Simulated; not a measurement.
# HgSe (F-43m): settings compared

Aim: see how the results for HgSe move with the level of theory and the settings. Levels: LDA, PBE. Tasks: band structure, single point, equation of state.

Program: an electronic-structure code. These are calculated values, not measurements. Logs are shortened: lines on timing, memory, paths and dates and some standing lists are left out, and cuts for length are marked.

**Measured values to compare with.**

From “The pseudo-binary mercury chalcogenide alloy HgSe0.7S0.3 at high pressure: a mechanism of the zinc blende/cinnabar reconstructive phase transition”, 2002, arxiv:cond-mat/0209548, for a bulk crystal of HgSe: bulk modulus 51.6 ± 0.2 GPa.

The results are compared with them further down.

## (1) The structure

Symmetry: F-43m, No. 216, cubic system. The conventional cell has a = 6.078 Å, b = 6.078 Å, c = 6.078 Å, α = 90.00°, β = 90.00°, γ = 90.00°. Around Hg (site symmetry -43m) lie 4 Se at 2.63 Å. Around Se (site symmetry -43m) lie 4 Hg at 2.63 Å.

## (2) Band structure, LDA

input.yaml reads:

```yaml
crystal:
  lattice:
    - [0.0, 3.039, 3.039]
    - [3.039, 0.0, 3.039]
    - [3.039, 3.039, 0.0]
  atoms:
    - { symbol: Hg, position: [0.0, 0.0, 0.0] }
    - { symbol: Se, position: [0.75, 0.75, 0.75] }
hamiltonian:
  xc: lda
  pseudopotentials: { kind: paw }
kpoints:
  mp_grid: { grid: [8, 8, 8] }
  band_path:
    path:
      - [[0.0, 0.0, 0.0], [0.5, 0.0, 0.5], [0.5, 0.25, 0.75], [0.375, 0.375, 0.75], [0.0, 0.0, 0.0], [0.5, 0.5, 0.5], [0.625, 0.25, 0.625], [0.5, 0.25, 0.75], [0.5, 0.5, 0.5], [0.375, 0.375, 0.75]]
      - [[0.625, 0.25, 0.625], [0.5, 0.0, 0.5]]
    npoints: 14
scf:
  occupations: { method: fermi_dirac, width: 0.05 }
  n_extra_bands: 6
output:
  forces: true
  stress: true
  eigenvalues: true
  fatbands: true
```

Potentials or basis: built-in PAW.

The run is started by

```
$ dft run input.yaml --threads 2 --pin off --max-ram 5632MiB --backend cpu --events-out ev --progress --plain --runs-dir out
```

Output:

```text
Warning: RAYON_NUM_THREADS=2 ignored (pool sized by the plan → 2); use --threads N
scf.n_extra_bands = 6 over 18 filled bands (N_el = 36.0): the run solves 24 bands
Engine: dft, x86_64-unknown-linux-gnu
Pseudopotentials: kind: paw
Pseudopotential: Hg, paw, valence charge 20, recommended cutoff 420 eV (normal), Hg.paw
Pseudopotential: Se, paw, valence charge 16, recommended cutoff 420 eV (normal), Se.paw
Functional definition: SPW92
  exchange = slater_x
  correlation = pw_c
Crystal: 2 atoms, lattice volume = 56.133 Å³
Basis set: ecut = 420 eV, 1067 PW (Γ)
Bands: 24, of which v1, the nominal top of the filled ones, is band 18 counted from 1 (17 counted from 0)
Symmetry: 24 space group operations
Space group: F-43m (ITA 216), of the structure as read, at distance tolerance 3.8e-5 Å
k-points: 29 of 512 (time reversal used)
Non-local potential: Hg, projectors of the file, l = 0: 3, l = 1: 2, l = 2: 2, l = 3: 1
Non-local potential: Se, projectors of the file, l = 0: 2, l = 1: 2, l = 2: 3, l = 3: 1
PAW form: soft (Blöchl's): semilocal exchange-correlation on the pseudo side does not see the compensation charge
PAW frozen core: Hg, regenerated for the run's functional, and the local potential with it (the file was generated under x = pbe(κ = 0.804, μ = 0.2195149727645171), c = pbe(β = 0.06672455060314922))
PAW frozen core: Se, regenerated for the run's functional, and the local potential with it (the file was generated under x = pbe(κ = 0.804, μ = 0.2195149727645171), c = pbe(β = 0.06672455060314922))
PAW one-centre angular grid: Hg, 590 points (default); XC on 64 Gauss nodes
PAW one-centre angular grid: Se, 590 points (default); XC on 64 Gauss nodes
Initial density: superposition of atomic densities (neutral atoms: chi_scale 0, normalization atom), corrected by the library's trained network
Initial wavefunctions: pseudopotential atomic-orbital guess
Functional: x = slater, c = lda
SCF iter   1: F=—  HF=-18906.060257 eV  |F-HF|=—  |Δ(HF+E_count)|=         —  Δρ=4.94e-3  dr2=1.19e-2  ethr=1.77e-3  ⟨swp⟩=6.0  Hψ=3135  notcnv=0
preconditioner: auto → none  [insulator: Δε(μ)=0.496 eV  Ē_g=12.847 eV  σ=0.050 eV  W_gap=0.74  n_scr=14 (ndim 8)  ℏωp=21.0 eV  f_vac=0.193  D(μ)=0.06/eV (n_scr^D=0)  ε∞_Penn≈3.7]
SCF iter   2: F=—  HF=-18906.057650 eV  |F-HF|=—  |Δ(HF+E_count)|=   2.61e-3  Δρ=2.26e-3  dr2=1.12e-3  ethr=3.29e-5  ⟨swp⟩=2.2  Hψ=1322  notcnv=0  defer=37
SCF iter   3: F=—  HF=-18906.057524 eV  |F-HF|=—  |Δ(HF+E_count)|=   1.26e-4  Δρ=8.26e-4  dr2=1.74e-4  ethr=3.10e-6  ⟨swp⟩=1.4  Hψ=801  notcnv=0  defer=37
SCF iter   4: F=—  HF=-18906.057505 eV  |F-HF|=—  |Δ(HF+E_count)|=   1.92e-5  Δρ=9.82e-5  dr2=6.81e-6  ethr=4.82e-7  ⟨swp⟩=1.1  Hψ=689  notcnv=0  defer=37
SCF iter   5: F=—  HF=-18906.057512 eV  |F-HF|=—  |Δ(HF+E_count)|=   6.89e-6  Δρ=2.18e-5  dr2=2.56e-7  ethr=1.89e-8  ⟨swp⟩=2.3  Hψ=1006  notcnv=0  defer=37
SCF iter   6: F=-18906.057512 eV  HF=-18906.057512 eV  |F-HF|=2.92e-9  |Δ(HF+E_count)|=   4.03e-8  Δρ=6.42e-6  dr2=1.27e-8  ethr=2.78e-10  ⟨swp⟩=7.8  Hψ=3121  notcnv=0
SCF 1 converged in 6 iterations: F = -18906.057512 eV  dr2 = 1.27e-8
NSCF: frozen V_eff on 142 k-points
SCF converged after 6 iterations
Free energy (F): -18906.057512 eV
Harris-Foulkes:  -18906.057512 eV  (|F-HF|=2.92e-9)
Internal energy: -18906.056914 eV  (E = F + TS)
E sigma→0 (E₀):  -18906.057213 eV
Entropy (-TS):   -0.000598 eV (-0.299 meV/atom)
Fermi energy:    8.619961 eV
--- Per-component energies (eV) ---
  E_band       = -884.712664
  E_kinetic    = 722.664792
  E_local      = -5791.247299  (includes V_loc(G=0)·N_el)
  E_nonlocal   = -507.983868
  E_hartree    = 2642.654924
  E_xc         = -322.037579
  E_vxc        = -359.848832  (∫ρ·V_xc dr)
  E_paw        = -11482.135322  (= ΣΔE_a)
  E_vpaw       = -233.608861  (= ΣTr[D̂ρ^β])
  E_aug_tail   = 0.000250  (compensation charges beyond the density's cutoff)
  E_ewald      = -4170.766268
  E_core_change = 2.793455  (= ΣΔE_core)
  E_smearing   = -0.000598  (= −TS)
  E_closure    = 0.000000  (closes the sum)
  Σ components = -18906.057512   (vs F -18906.057512, Δ=0.00e0)
--- Forces (eV/Å), atoms counted from 1 ---
  atom   1  Hg    -0.00000000    -0.00000000    -0.00000000
  atom   2  Se     0.00000000    -0.00000000     0.00000000
  max |Σ_I F_I| component: 2.89e-17 eV/Å
--- Stress (GPa, compression-positive) ---
       -0.407897       0.000000       0.000000
       -0.000000      -0.407897       0.000000
       -0.000000       0.000000      -0.407897
  P = ⅓ Tr σ = -0.4079 GPa (-4.079 kbar)
--- Band table (eV; the first three rows and the last of 29) ---
  k-point 0: bands = ["-106.1059", "-54.4190", "-54.4190", "-54.4190", "-39.1549", "-39.1549", "-39.1549", "-39.1513", "-39.1513", "-4.9857", "1.3804", "1.3804", "1.3804", "2.1331", "2.1331", "7.4099", "8.5656", "8.5656", "8.5656", "13.9584", "13.9584", "13.9584", "16.7750", "19.9286"]
  k-point 1: bands = ["-106.1059", "-54.4191", "-54.4190", "-54.4190", "-39.1549", "-39.1549", "-39.1549", "-39.1513", "-39.1513", "-4.9180", "1.4052", "1.4112", "1.4112", "2.1304", "2.1304", "6.5934", "8.4040", "8.4040", "9.0834", "13.5730", "14.1770", "14.1770", "17.7970", "18.9400"]
  k-point 2: bands = ["-106.1059", "-54.4193", "-54.4191", "-54.4191", "-39.1550", "-39.1549", "-39.1549", "-39.1513", "-39.1513", "-4.7496", "1.4796", "1.4796", "1.5398", "2.1355", "2.1355", "5.2308", "8.0440", "8.0440", "9.4913", "13.7495", "14.5654", "14.5654", "17.8441", "18.6318"]
  k-point 28: bands = ["-106.1059", "-54.4194", "-54.4193", "-54.4192", "-39.1551", "-39.1550", "-39.1549", "-39.1513", "-39.1512", "-4.3356", "1.6711", "1.7803", "2.0429", "2.0753", "2.7475", "3.1914", "5.7665", "6.1053", "12.1097", "13.5423", "14.4837", "15.8267", "18.6228", "20.7446"]
```

bands.tsv:

```text
# k_distance	band_0	band_1	band_2	band_3	band_4	band_5	band_6	band_7	band_8	band_9	band_10	band_11	band_12	band_13	band_14	band_15	band_16	band_17	band_18	band_19	band_20	band_21	band_22	band_23
[... 160 lines left out ...]
6.609795	-114.725888	-63.039441	-63.039182	-63.039181	-47.775124	-47.774862	-47.774862	-47.771252	-47.771171	-12.954650	-7.100827	-6.727139	-6.726826	-6.373043	-6.128093	-5.213062	-2.396436	-2.387686	2.629467	2.755594	8.147966	9.630840	9.636551	11.562894
6.635901	-114.725888	-63.039441	-63.039181	-63.039181	-47.775124	-47.774862	-47.774862	-47.771252	-47.771171	-12.954644	-7.101740	-6.726629	-6.726629	-6.372645	-6.129872	-5.211759	-2.390066	-2.390066	2.624914	2.747175	8.153646	9.648917	9.648917	11.546007
```

Run time: 10 s. Hardware: 2 threads of AMD EPYC 7R43 (Zen 3), shared host; peak memory 0.42 GiB.

What came out:

```
Free energy            : -18906.0575 eV
Pressure               : -0.4 GPa
Band gap on the k mesh : none (metal or under the smearing width)
```

Levels at the corners of the path, in eV from the Fermi level:
```csv
point,band 14,band 15,band 16,band 17,band 18,band 19,band 20,band 21,band 22,band 23
Γ,-6.49,-6.49,-1.21,-0.05,-0.05,-0.05,5.34,5.34,5.34,8.16
X,-6.37,-6.13,-5.21,-2.39,-2.39,2.62,2.75,8.15,9.65,9.65
W,-6.54,-5.87,-5.43,-2.85,-2.51,3.49,4.92,5.86,7.21,10.00
K,-6.43,-5.97,-5.38,-3.00,-1.96,2.76,4.28,7.67,8.07,8.18
Γ,-6.49,-6.49,-1.21,-0.05,-0.05,-0.05,5.34,5.34,5.34,8.16
L,-6.44,-6.17,-5.66,-1.04,-1.04,0.90,6.11,6.11,6.72,8.89
U,-6.43,-5.97,-5.38,-3.00,-1.96,2.76,4.28,7.67,8.07,8.18
W,-6.54,-5.87,-5.43,-2.85,-2.51,3.49,4.92,5.86,7.21,10.00
L,-6.44,-6.17,-5.66,-1.04,-1.04,0.90,6.11,6.11,6.72,8.89
K,-6.43,-5.97,-5.38,-3.00,-1.96,2.76,4.28,7.67,8.07,8.18
U,-6.43,-5.97,-5.38,-3.00,-1.96,2.76,4.28,7.67,8.07,8.18
X,-6.37,-6.13,-5.21,-2.39,-2.39,2.62,2.75,8.15,9.65,9.65
```

Caveat: spin-orbit coupling is left out, which moves the levels of the heavy elements; the PAW data sets come from PBE, with cores solved anew for the run's functional, which leaves a small shift of forces and pressure.

## (3) Band structure, PBE

Edit input.yaml of step 2 so:

```diff
@@ -9,3 +9,3 @@
 hamiltonian:
-  xc: lda
+  xc: pbe
   pseudopotentials: { kind: paw }
@@ -25,2 +25,6 @@
   eigenvalues: true
-  fatbands: true
+  fatbands: false
+  write_density: true
+  write_potential: true
+  elf: true
+  volumetric_format: npy
```

Potentials or basis: built-in PAW.

The run is started by

```
$ dft run input.yaml --threads 2 --pin off --max-ram 5632MiB --backend cpu --events-out ev --progress --plain --runs-dir out
```

Output:

```text
Warning: RAYON_NUM_THREADS=2 ignored (pool sized by the plan → 2); use --threads N
scf.n_extra_bands = 6 over 18 filled bands (N_el = 36.0): the run solves 24 bands
Engine: dft, x86_64-unknown-linux-gnu
Pseudopotentials: kind: paw
Pseudopotential: Hg, paw, valence charge 20, recommended cutoff 420 eV (normal), Hg.paw
Pseudopotential: Se, paw, valence charge 16, recommended cutoff 420 eV (normal), Se.paw
Functional definition: PBE
  parameter kappa = 0.804
  parameter beta = 0.06672455060314922
  exchange = pbe_x(kappa = kappa, mu = beta*pi^2/3)
[... 42 lines left out ...]
  E_aug_tail   = 0.000345  (compensation charges beyond the density's cutoff)
  E_ewald      = -4170.766268
  E_smearing   = -0.000601  (= −TS)
  E_closure    = 0.000000  (closes the sum)
  Σ components = -19282.888620   (vs F -19282.888620, Δ=0.00e0)
--- Forces (eV/Å), atoms counted from 1 ---
  atom   1  Hg    -0.00000000    -0.00000000    -0.00000000
  atom   2  Se     0.00000000     0.00000000     0.00000000
  max |Σ_I F_I| component: 2.78e-17 eV/Å
--- Stress (GPa, compression-positive) ---
        4.717984       0.000000      -0.000000
       -0.000000       4.717984       0.000000
       -0.000000       0.000000       4.717984
  P = ⅓ Tr σ = 4.7180 GPa (47.180 kbar)
--- Band table (eV; the first three rows and the last of 29) ---
  k-point 0: bands = ["-105.5743", "-54.0452", "-54.0452", "-54.0452", "-38.6111", "-38.6111", "-38.6111", "-38.6077", "-38.6077", "-4.5783", "1.7196", "1.7196", "1.7196", "2.4679", "2.4679", "7.9699", "8.9000", "8.9000", "8.9000", "14.3974", "14.3974", "14.3974", "17.4193", "20.2631"]
  k-point 1: bands = ["-105.5743", "-54.0453", "-54.0452", "-54.0452", "-38.6112", "-38.6111", "-38.6111", "-38.6077", "-38.6077", "-4.5114", "1.7484", "1.7503", "1.7503", "2.4655", "2.4655", "7.0545", "8.7405", "8.7405", "9.5189", "14.0578", "14.6145", "14.6145", "18.4034", "19.3660"]
  k-point 2: bands = ["-105.5743", "-54.0454", "-54.0452", "-54.0452", "-38.6112", "-38.6111", "-38.6111", "-38.6077", "-38.6077", "-4.3448", "1.8185", "1.8185", "1.8920", "2.4709", "2.4709", "5.6481", "8.3844", "8.3844", "9.9767", "14.2650", "15.0017", "15.0017", "18.4559", "19.0604"]
  k-point 28: bands = ["-105.5743", "-54.0455", "-54.0455", "-54.0454", "-38.6113", "-38.6112", "-38.6111", "-38.6077", "-38.6076", "-3.9358", "2.0139", "2.1200", "2.3868", "2.4131", "3.0890", "3.5974", "6.1499", "6.4752", "12.5291", "14.0357", "14.9957", "16.3689", "19.1283", "21.2784"]
```

Wall time 7.4 s (2 threads of AMD EPYC 7R43 (Zen 3), shared host); peak memory 0.41 GiB.

What came out:

- Free energy: -19282.8886 eV
- Pressure: 4.7 GPa
- Band gap on the k mesh: none (metal or under the smearing width)

Levels at the corners of the path, in eV from the Fermi level:
```csv
point,band 16,band 17,band 18,band 19,band 20,band 21
Γ,-0.99,-0.06,-0.06,-0.06,5.44,5.44
X,-5.15,-2.37,-2.37,2.74,2.95,8.40
W,-5.36,-2.81,-2.48,3.57,5.08,6.04
K,-5.31,-2.95,-1.94,2.89,4.43,7.90
Γ,-0.99,-0.06,-0.06,-0.06,5.44,5.44
L,-5.58,-1.03,-1.03,1.07,6.21,6.21
U,-5.31,-2.95,-1.94,2.89,4.43,7.90
W,-5.36,-2.81,-2.48,3.57,5.08,6.04
L,-5.58,-1.03,-1.03,1.07,6.21,6.21
K,-5.31,-2.95,-1.94,2.89,4.43,7.90
U,-5.31,-2.95,-1.94,2.89,4.43,7.90
X,-5.15,-2.37,-2.37,2.74,2.95,8.40
```

Caveat: spin-orbit coupling is left out, which moves the levels of the heavy elements.

(Part 1 of 2 ends here.)
